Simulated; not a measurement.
**NbInO4 in 8 trial structures**

NbInO4 was placed in 8 structures, taken from a database of computed structures, borrowed from other compounds or built from prototypes, and relaxed with PBEsol and then r2SCAN+rVV10 in a PAW code, symmetry kept. Energies are static, from a final single point; gaps are the least over its mesh and special points. Computed values for non-magnetic cells; some structures come from databases, others from prototypes and may be hypothetical.

```csv
start,ends in,volume (Å³/atom),"energy, r2SCAN+rVV10 (meV/atom)","gap, r2SCAN+rVV10 (eV)",shaken (PBEsol)
CaPbI4 type (No. 10),P2/m,13.44,328,3.01,falls 7 meV
NaHoF4 type (No. 123),P4/mmm,10.60,260,0.72,falls 176 meV
BPO4 type (No. 82),F-43m,29.32,351,4.92,returns (6 atoms)
database cell P2/c (12 atoms),P2/c,11.99,0,3.82,not tested
InPS4 type (No. 82),I-4,29.31,351,4.92,returns (6 atoms)
BPS4 type (No. 23),I-42m,13.12,330,2.65,falls 329 meV
AlSbO4 type (No. 65),Cmmm,12.26,59,2.54,"distorts, same energy"
NdInCu4 type (No. 216),F-43m,10.67,3188,metal,falls 2572 meV
```
Energies count from the lowest cell; the last column tells what a randomly displaced small cell does when relaxed without symmetry, which tests only the distortions that fit it.

Of the symmetric cells the lowest is the one started from database cell P2/c (12 atoms), which ends in P2/c (No. 13), 59 meV an atom below the next (AlSbO4 type (No. 65)). Other structures, not tried here, could lie lower.

The start from InPS4 type (No. 82) relaxes into the same structure as BPO4 type (No. 82). The falls are PBEsol's, in meV an atom on the shaken cell's own mesh; a cell that falls isn't a minimum, and its place in the table may change once it distorts.

The cells in order of energy (the first three):
- database cell P2/c (12 atoms): P2/c, 11.99 Å³ an atom. Nb is surrounded by 6 O at 1.88–2.15 Å; In is surrounded by 6 O at 2.11–2.23 Å; O is surrounded by 1 Nb at 1.88 Å and 2 In at 2.15–2.23 Å; O is surrounded by 2 Nb at 1.98–2.15 Å and 1 In at 2.11 Å.
- AlSbO4 type (No. 65): Cmmm, 12.26 Å³ an atom. Nb is surrounded by 6 O at 1.95–2.02 Å and 2 Nb at 3.15 Å; In is surrounded by 6 O at 2.12–2.20 Å; O is surrounded by 2 Nb at 2.02 Å and 1 In at 2.20 Å; O is surrounded by 1 Nb at 1.95 Å and 2 In at 2.12 Å.
- NaHoF4 type (No. 123): P4/mmm, 10.60 Å³ an atom. Nb has 8 O at 2.13 Å; In has 8 O at 2.23 Å; O has 2 Nb at 2.13 Å and 2 In at 2.23 Å.

The lowest symmetric cell:
```
Nb In O
1.0
     4.84982    0.00000   -0.00639
     0.00000    5.77549    0.00000
    -0.08419    0.00000    5.13812
Nb In O
2 2 8
Direct
  0.00000 0.82078 0.75000
  0.00000 0.17922 0.25000
  0.50000 0.31783 0.75000
  0.50000 0.68217 0.25000
  0.25935 0.38288 0.40215
  0.74065 0.38288 0.09785
  0.74065 0.61712 0.59785
  0.25935 0.61712 0.90215
  0.21589 0.89852 0.43908
  0.78411 0.89852 0.06092
  0.78411 0.10148 0.56092
  0.21589 0.10148 0.93908
```

No spin-orbit coupling is included; it can move band edges with weight on the heavy atoms by tenths of an eV.

Wall times with 6 to 12 atoms in the input: r2SCAN+rVV10 single point (8 runs), 22 to 71 s each; r2SCAN+rVV10 relaxation (8 runs), 67 s to 4.6 min each; PBEsol relaxation (15 runs), 25 s to 19 min each. They ran on 2 to 4 threads of various AMD EPYC, Arm Neoverse and Intel Xeon processors. Launch command of the longest: `dft run input.yaml --threads 2 --pin off --max-ram 2211MiB --backend cpu --events-out ev --progress --plain --runs-dir out`. This isn't a like-for-like benchmark. The hosts were shared, so the times are rough. The program was a development build.
